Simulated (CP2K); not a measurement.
# B2Ru (Pmmn) in CP2K: relaxation of cell and atoms with PBEsol

Aim: the relaxation of cell and atoms of B2Ru with PBEsol.

All numbers are computed with CP2K 2026.2; they aren't measurements. Logs are shortened: lines on timing, memory, paths and dates and some standing lists are left out, and cuts for length are marked.

### Step 1. The crystal as given

Symmetry: Pmmn, No. 59, orthorhombic system. The conventional cell has a = 2.865 Å, b = 4.645 Å, c = 4.045 Å, α = 90.00°, β = 90.00°, γ = 90.00°. Around Ru (site symmetry mm2) lie 8 B at 2.16 to 2.25 Å. Around B (site symmetry m) lie 3 B at 1.77 to 1.90 Å.

### Step 2. Relaxation of cell and atoms, PBEsol

Contents of b2ru_vcrelax.inp:

```
&GLOBAL
  PROJECT b2ru_vcrelax
  RUN_TYPE CELL_OPT
  PRINT_LEVEL LOW
&END GLOBAL
&FORCE_EVAL
  METHOD QS
  STRESS_TENSOR ANALYTICAL
  &DFT
    BASIS_SET_FILE_NAME BASIS_MOLOPT_UZH
    POTENTIAL_FILE_NAME POTENTIAL_UZH
    &MGRID
      CUTOFF 450
      REL_CUTOFF 60
      NGRIDS 4
    &END MGRID
    &QS
      METHOD GPW
      EPS_DEFAULT 1.0E-9
      EXTRAPOLATION USE_PREV_P
    &END QS
    &KPOINTS
      SCHEME MONKHORST-PACK 7 5 5
      GAMMA_CENTERED T
    &END KPOINTS
    &SCF
      SCF_GUESS ATOMIC
      EPS_SCF 1.0E-6
      MAX_SCF 100
      ADDED_MOS 24
      CHOLESKY OFF
      EPS_EIGVAL 1.0E-7
      &DIAGONALIZATION ON
        ALGORITHM STANDARD
      &END DIAGONALIZATION
      &MIXING ON
        METHOD BROYDEN_MIXING
        ALPHA 0.4
        BETA 1.5
        NBUFFER 8
      &END MIXING
      &SMEAR ON
        METHOD FERMI_DIRAC
        ELECTRONIC_TEMPERATURE [K] 580.226
      &END SMEAR
    &END SCF
    &XC
      &XC_FUNCTIONAL
        &GGA_X_PBE_SOL
        &END GGA_X_PBE_SOL
        &GGA_C_PBE_SOL
        &END GGA_C_PBE_SOL
      &END XC_FUNCTIONAL
    &END XC
    &PRINT
      &KPOINTS ON
      &END KPOINTS
      &MULLIKEN ON
        &EACH
          CELL_OPT 0
        &END EACH
        ADD_LAST NUMERIC
      &END MULLIKEN
      &MO ON
        ENERGIES T
        OCCUPATION_NUMBERS T
        &EACH
          QS_SCF 0
          CELL_OPT 0
        &END EACH
        ADD_LAST NUMERIC
      &END MO
      &LOWDIN ON
        &EACH
          CELL_OPT 0
        &END EACH
        ADD_LAST NUMERIC
      &END LOWDIN
      &HIRSHFELD ON
        SHAPE_FUNCTION DENSITY
        &EACH
          CELL_OPT 0
        &END EACH
        ADD_LAST NUMERIC
      &END HIRSHFELD
    &END PRINT
  &END DFT
  &SUBSYS
    &CELL
      ABC 2.8650000000 4.6450000000 4.0450000000
      ALPHA_BETA_GAMMA 90.0000000000 90.0000000000 90.0000000000
      PERIODIC XYZ
    &END CELL
    &COORD
      Ru  1.4325000000 2.3225000000 0.6099860000
      Ru  0.0000000000 0.0000000000 3.4350140000
      B   1.4325000000 3.2096950000 2.5847550000
      B   1.4325000000 1.4353050000 2.5847550000
      B   0.0000000000 0.8871950000 1.4602450000
      B   0.0000000000 3.7578050000 1.4602450000
    &END COORD
    &KIND Ru
      BASIS_SET TZVP-MOLOPT-PBE-GTH-q16
      POTENTIAL GTH-PBE-q16
    &END KIND
    &KIND B
      BASIS_SET TZVP-MOLOPT-PBE-GTH-q3
      POTENTIAL GTH-PBE-q3
    &END KIND
    &PRINT
      &ATOMIC_COORDINATES ON
      &END ATOMIC_COORDINATES
      &CELL ON
      &END CELL
    &END PRINT
  &END SUBSYS
  &PRINT
    &FORCES ON
    &END FORCES
    &STRESS_TENSOR ON
    &END STRESS_TENSOR
  &END PRINT
&END FORCE_EVAL
&MOTION
  &CELL_OPT
    OPTIMIZER BFGS
    MAX_ITER 40
    MAX_FORCE [eV*angstrom^-1] 0.05
    RMS_FORCE [eV*angstrom^-1] 0.05
    MAX_DR 1.0E-2
    RMS_DR 1.0E-2
    EXTERNAL_PRESSURE [bar] 0.0
    PRESSURE_TOLERANCE [bar] 200
    KEEP_SPACE_GROUP T
  &END CELL_OPT
  &PRINT
    &TRAJECTORY ON
    &END TRAJECTORY
    &CELL ON
    &END CELL
    &FORCES ON
    &END FORCES
    &STRESS ON
    &END STRESS
    &RESTART OFF
    &END RESTART
    &RESTART_HISTORY OFF
    &END RESTART_HISTORY
  &END PRINT
&END MOTION
```

Potentials or basis: POTENTIAL_UZH Ru GTH-PBE-q16, B GTH-PBE-q3; TZVP-MOLOPT-PBE-GTH basis.

The run is started by

```
$ OMP_NUM_THREADS=1 mpirun -n 3 cp2k.psmp -i b2ru_vcrelax.inp -o b2ru_vcrelax.out
```

b2ru_vcrelax.out:

```text

 CP2K| version string:                                       CP2K version 2026.2
 CP2K| Input file name                                          b2ru_vcrelax.inp

 GLOBAL| Force Environment number                                              1
 GLOBAL| Basis set file name                                    BASIS_MOLOPT_UZH
 GLOBAL| Potential file name                                       POTENTIAL_UZH
 GLOBAL| MM Potential file name                                     MM_POTENTIAL
 GLOBAL| Coordinate file name                                      __STD_INPUT__
 GLOBAL| Method name                                                        CP2K
 GLOBAL| Project name                                               b2ru_vcrelax
 GLOBAL| Run type                                                       CELL_OPT
 GLOBAL| FFT library                                                       FFTW3
 GLOBAL| Diagonalization library                                       ScaLAPACK
 GLOBAL| Cholesky decomposition library                                ScaLAPACK
 GLOBAL| DGEMM library                                                      BLAS
 GLOBAL| Direct generalized diagonalization requested                          F
 GLOBAL| Matrix multiplication library                                 ScaLAPACK
 GLOBAL| Global print level                                                  LOW
 GLOBAL| Total number of message passing processes                             3
 GLOBAL| Number of threads for this process                                    1
 GLOBAL| CPU model name                                                  UNKNOWN

 CELL| Volume [angstrom^3]:                                            53.830557
 CELL| Vector a [angstrom]:       2.865     0.000     0.000   |a| =     2.865000
 CELL| Vector b [angstrom]:       0.000     4.645     0.000   |b| =     4.645000
 CELL| Vector c [angstrom]:       0.000     0.000     4.045   |c| =     4.045000
 CELL| Angle (b,c), alpha [degree]:                                    90.000000
 CELL| Angle (a,c), beta  [degree]:                                    90.000000
 CELL| Angle (a,b), gamma [degree]:                                    90.000000
 CELL| Numerically orthorhombic:                                             YES
 CELL| Periodicity                                                           XYZ

 CELL_REF| Volume [angstrom^3]:                                        53.830557
 CELL_REF| Vector a [angstrom     2.865     0.000     0.000   |a| =     2.865000
 CELL_REF| Vector b [angstrom     0.000     4.645     0.000   |b| =     4.645000
 CELL_REF| Vector c [angstrom     0.000     0.000     4.045   |c| =     4.045000
 CELL_REF| Angle (b,c), alpha [degree]:                                90.000000
 CELL_REF| Angle (a,c), beta  [degree]:                                90.000000
 CELL_REF| Angle (a,b), gamma [degree]:                                90.000000
 CELL_REF| Numerically orthorhombic:                                         YES
 CELL_REF| Periodicity                                                       XYZ

 GENERATE|  Preliminary Number of Bonds generated:                             0
 GENERATE|  Achieved consistency in connectivity generation.

 *******************************************************************************
 *******************************************************************************
 **            Copyright (C) by CP2K developers group (2000-2026)             **
 *******************************************************************************

 TOTAL NUMBERS AND MAXIMUM NUMBERS

  Total number of            - Atomic kinds:                                   2
                             - Atoms:                                          6
                             - Shell sets:                                     6
                             - Shells:                                        50
                             - Primitive Cartesian functions:                 34
                             - Cartesian basis functions:                    154
                             - Spherical basis functions:                    138

  Maximum angular momentum of- Orbital basis functions:                        3
                             - Local part of the GTH pseudopotential:          2
                             - Non-local part of the GTH pseudopotential:      4

 MODULE QUICKSTEP: ATOMIC COORDINATES IN ANGSTROM

   Atom Kind Element         X             Y             Z       Z(eff)     Mass
      1    1 Ru   44      1.432500      2.322500      0.609986  16.0000 101.0700
      2    1 Ru   44      0.000000      0.000000      3.435014  16.0000 101.0700
      3    2 B     5      1.432500      3.209695      2.584755   3.0000  10.8110
      4    2 B     5      1.432500      1.435305      2.584755   3.0000  10.8110
[... 956 lines left out ...]
    11 Broy./Diag. 0.40E+00    2.7     0.00020986      -199.5902732290  3.23E-03
    12 Broy./Diag. 0.40E+00    2.7     0.00009873      -199.5916527244 -1.38E-03
[... 488 lines left out ...]
 OPT|
 OPT| RMS step size                                                 0.0001267700
 OPT| Convergence limit for RMS step size                           0.0100000000
 OPT| RMS step size is converged                                             YES
 OPT|
 OPT| Maximum gradient                                              0.0000393982
 OPT| Convergence limit for maximum gradient                        0.0009723453
 OPT| Maximum gradient is converged                                          YES
 OPT|
 OPT| RMS gradient                                                  0.0000157363
 OPT| Convergence limit for RMS gradient                            0.0009723453
 OPT| RMS gradient is converged                                              YES
 OPT|
 OPT| Pressure deviation [bar]                                     59.8876593296
 OPT| Pressure tolerance [bar]                                    200.0000000000
 OPT| Pressure is converged                                                  YES
 OPT| **************************************************************************

 *******************************************************************************
 ***                    GEOMETRY OPTIMIZATION COMPLETED                      ***
 *******************************************************************************

 write_final_structure: Optimization converged, writing XYZ file gladly:
  b2ru_vcrelax-FINAL-1_19.xyz

 write_final_structure: Optimization converged, writing CIF file gladly:
  b2ru_vcrelax-FINAL-1_19.cif

 write_final_structure: Done!

                    Reevaluating energy at the minimum

 CELL| Volume [angstrom^3]:                                            53.406192
 CELL| Vector a [angstrom]:       2.847     0.000     0.000   |a| =     2.846620
 CELL| Vector b [angstrom]:       0.000     4.646     0.000   |b| =     4.646286
 CELL| Vector c [angstrom]:       0.000     0.000     4.038   |c| =     4.037906
 CELL| Angle (b,c), alpha [degree]:                                    90.000000
 CELL| Angle (a,c), beta  [degree]:                                    90.000000
 CELL| Angle (a,b), gamma [degree]:                                    90.000000
 CELL| Numerically orthorhombic:                                             YES
 CELL| Periodicity                                                           XYZ
[... 81 lines left out ...]
 MO|     45               1.357777              36.946985               0.000000
 MO|     46               1.359439              36.992213               0.000000
 MO| Sum:                                                              44.000008
 MO| E(Fermi):            0.527696 a.u.         14.359331 eV
 MO| Band gap:            0.097169 a.u.          2.644113 eV

 MO| EIGENVALUES AND OCCUPATION NUMBERS FOR K POINT 2
 MO|
 MO|  Index      Eigenvalue [a.u.]        Eigenvalue [eV]             Occupation
 MO|      1              -2.168255             -59.001217               2.000000
 MO|      2              -2.168176             -58.999073               2.000000
 MO|      3              -1.080332             -29.397336               2.000000
 MO|      4              -1.080233             -29.394636               2.000000
 MO|      5              -1.074547             -29.239911               2.000000
 MO|      6              -1.074266             -29.232278               2.000000
[... 194 lines left out ...]
 MO|     45               1.357780              36.947060               0.000000
 MO|     46               1.359442              36.992298               0.000000
 MO| Sum:                                                              44.000008
 MO| E(Fermi):            0.527696 a.u.         14.359331 eV
 MO| Band gap:            0.097169 a.u.          2.644114 eV

 MO| EIGENVALUES AND OCCUPATION NUMBERS FOR K POINT 6
 MO|
 MO|  Index      Eigenvalue [a.u.]        Eigenvalue [eV]             Occupation
 MO|      1              -2.168280             -59.001910               2.000000
 MO|      2              -2.168048             -58.995589               2.000000
 MO|      3              -1.080713             -29.407696               2.000000
 MO|      4              -1.080621             -29.405192               2.000000
 MO|      5              -1.073643             -29.215323               2.000000
 MO|      6              -1.073136             -29.201526               2.000000
[... 454 lines left out ...]
 MO|     45               1.376620              37.459733               0.000000
 MO|     46               1.461298              39.763942               0.000000
 MO| Sum:                                                              40.134927
 MO| E(Fermi):            0.527696 a.u.         14.359331 eV

 [... the levels of further k-points ...]

 !-----------------------------------------------------------------------------!
                     Mulliken Population Analysis

 #  Atom  Element  Kind  Atomic population                           Net charge
       1     Ru       1         17.726533                             -1.726533
       2     Ru       1         17.726461                             -1.726461
       3     B        2          2.136916                              0.863084
       4     B        2          2.136638                              0.863362
       5     B        2          2.136849                              0.863151
       6     B        2          2.136604                              0.863396
 # Total charge                             44.000000                  0.000000

 !-----------------------------------------------------------------------------!

 !-----------------------------------------------------------------------------!
                           Hirshfeld Charges

  #Atom  Element  Kind  Ref Charge     Population                    Net charge
      1       Ru     1      16.000         15.744                         0.256
      2       Ru     1      16.000         15.744                         0.256
      3       B      2       3.000          3.128                        -0.128
      4       B      2       3.000          3.128                        -0.128
      5       B      2       3.000          3.128                        -0.128
      6       B      2       3.000          3.128                        -0.128

  Total Charge                                                           -0.000
 !-----------------------------------------------------------------------------!

 LOWDIN POPULATION ANALYSIS

 #  Atom  Element  Kind  Atomic population                           Net charge
       1     Ru       1         16.484319                             -0.484319
       2     Ru       1         16.484318                             -0.484318
       3     B        2          2.757841                              0.242159
       4     B        2          2.757841                              0.242159
       5     B        2          2.757841                              0.242159
       6     B        2          2.757840                              0.242160
 # Total charge                             44.000000                  0.000000

 ENERGY| Total FORCE_EVAL ( QS ) energy [hartree]           -199.591652854281136
```

Wall time 16 min (3 MPI ranks of Arm Neoverse V1, shared host).

Results:

```
Free energy                            : -5431.1651 eV
Relaxed volume                         : 8.90 Å³/atom
Relaxed cell                           : a = 2.847 Å, b = 4.646 Å, c = 4.038 Å, α = 90.00°, β = 90.00°, γ = 90.00°
Space group after relaxing (to 0.05 Å) : Pmmn (No. 59)
Energy gained by relaxing              : -6.9 meV/atom
Ionic steps                            : 21
Pressure after relaxing                : 0.0 GPa
Band gap on the k mesh                 : none (metal or under the smearing width)
Mulliken charges                       : Ru -1.73; B +0.86 e
Hirshfeld charges                      : Ru +0.26; B -0.13 e
```

Forces in eV/Å, atoms in the order of the input:
```
Ru   0.000  0.000  0.002
Ru   0.000  0.000 -0.002
B    0.000  0.000  0.001
B    0.000  0.000  0.001
B    0.000  0.000 -0.001
B    0.000  0.000 -0.001
```

Step by step:
```
step  energy change (eV)  largest force (eV/Å)  volume (Å³)
   1              0.0000                2.7090        53.83
   2              1.3982                1.7121        46.07
   3              0.9192                0.8115        47.29
   4              0.1609                0.6127        51.27
   5              0.0773                0.6014        52.66
   6              0.0556                0.3743        53.25
   7              0.0468                0.1028        53.52
   8              0.0445                0.0531        53.47
   9              0.0434                0.0788        53.37
  10              0.0428                0.0652        53.30
  11              0.0425                0.0395        53.25
  12              0.0432                0.0407        53.30
  13              0.0417                0.0356        53.37
  14              0.0416                0.0259        53.43
  15              0.0415                0.0122        53.43
  16              0.0415                0.0055        53.41
  17              0.0415                0.0047        53.40
  18              0.0415                0.0025        53.40
  19              0.0415                0.0021        53.40
  20              0.0415                0.0020        53.41
  21              0.0415                0.0020        53.41
```

Final structure:
```
CELL_PARAMETERS angstrom
2.84662 0.00000 0.00000
0.00000 4.64629 0.00000
0.00000 0.00000 4.03791
ATOMIC_POSITIONS crystal
Ru 0.50000 0.50000 0.15178
Ru 0.00000 0.00000 0.84822
B 0.50000 0.69505 0.63776
B 0.50000 0.30495 0.63776
B 0.00000 0.19505 0.36224
B 0.00000 0.80495 0.36224
```

Levels at points of the mesh, in eV from the Fermi level:
```tsv
k point	band 19	band 20	band 21	band 22	band 23	band 24	band 25	band 26
(0.00, 0.00, 0.00)	-3.09	-2.20	-1.75	-1.14	0.09	1.86	4.04	4.29
```

Caveat: Mulliken charges move with the basis; the potentials were made for another functional, which shifts forces and pressure; the basis of atomic orbitals isn't converged, which shifts pressures, moduli and gaps.
